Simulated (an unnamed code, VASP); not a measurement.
## SnS2 (Berndtite-2T): VASP and the unnamed code over several settings

```
Sn S
1.0
     3.63900    0.00000    0.00000
    -1.81950    3.15147    0.00000
     0.00000    0.00000    5.86800
Sn S
1 2
Direct
  0.00000 0.00000 0.00000
  0.66667 0.33333 0.75000
  0.33333 0.66667 0.25000
```

Single points on this cell with VASP 6.6.1 and the unnamed code. Each row is one pair of runs. Alike in all rows: spin: off; k mesh: 8 × 8 × 5.

| level | smearing | VASP's potentials, cutoff | unnamed code's potentials, cutoff | gap on the k mesh at the Fermi level (eV), VASP | gap on the k mesh at the Fermi level (eV), the unnamed code | least direct gap on the mesh (eV), VASP | least direct gap on the mesh (eV), the unnamed code | pressure (GPa), VASP | pressure (GPa), the unnamed code |
| --- | --- | --- | --- | --- | --- | --- | --- | --- | --- |
| PBE | fermi-dirac, width 0.05 eV | VASP PAW PBE potentials, release 64 (Sn_d, S), 520 eV | unnamed-code PAW earlier set, 770 eV | 1.48 | 1.47 | 1.95 | 1.95 | 4.2 | 4.3 |
| PBE | fermi-dirac, width 0.05 eV | VASP PAW PBE potentials, release 64 (Sn_d, S), 520 eV | PseudoDojo stringent (PBE files), 1388 eV | 1.48 | 1.46 | 1.95 | 1.95 | 4.2 | 4.4 |
| PBE | fermi-dirac, width 0.05 eV | VASP PAW PBE potentials, release 64 (Sn_d, S), 520 eV | unnamed-code PAW, 420 eV | 1.48 | 1.46 | 1.95 | 1.95 | 4.2 | 4.3 |
| PBE | fermi-dirac, width 0.05 eV | VASP PAW PBE potentials, release 64 (Sn_d, S), 520 eV | unnamed-code NC with PseudoDojo standard (PBE files), 980 eV | 1.48 | 1.46 | 1.95 | 1.95 | 4.2 | 4.3 |
| PBE | gaussian, width 0.05 eV | VASP PAW PBE potentials, release 64 (Sn_d, S), 520 eV | unnamed-code PAW, 420 eV | 1.48 | 1.46 | 1.95 | 1.95 | 4.2 | 4.3 |
| PBEsol | gaussian, width 0.1 eV | VASP PAW PBE potentials, release 64 (Sn_d, S), 520 eV | unnamed-code PAW, 420 eV | 1.39 | 1.37 | 1.87 | 1.87 | 1.1 | 1.2 |
| PBE | gaussian, width 0.05 eV | VASP PAW PBE potentials, release 64 (Sn_d_GW, S_GW), 550 eV | unnamed-code PAW, 420 eV | 1.46 | 1.46 | 1.95 | 1.95 | 4.2 | 4.3 |
| PBE | gaussian, width 0.012 eV | VASP PAW PBE potentials, release 64 (Sn_d, S), 520 eV | unnamed-code PAW, 420 eV | 1.48 | 1.46 | 1.95 | 1.95 | 4.2 | 4.3 |

Gap on the k mesh at the fermi level (eV): the two programs differ by at most 0.02; least direct gap on the mesh (eV): the two programs differ by at most 0.004; pressure (GPa): the two programs differ by at most 0.2.

Caveats: spin-orbit coupling is left out, which moves the levels of the heavy elements (some rows); this functional lacks dispersion, which binds the layers, so the pressure and a relaxed spacing across them are unreliable (some rows); an odd mesh through Γ misses points on the zone boundary, where band edges often lie (VASP); the PAW data sets were made with another functional, which shifts forces and pressure a little (VASP); odd divisions of the mesh miss points on the zone boundary, where band edges often lie, so the gap on the mesh can be too wide (unnamed code); the PAW data sets come from PBE, with cores solved anew for the run's functional, which leaves a small shift of forces and pressure (unnamed code).

Wall times: PBEsol single point in the unnamed code, 0.54 s on 2 threads; PBE single point in the unnamed code (6 runs), 0.65 to 5.2 s each on 1 to 2 threads. They ran on various AMD EPYC and Intel Xeon processors. The times give a sense of scale, and aren't a controlled comparison. The hosts were shared, so the times are rough. The unnamed code was a development build.
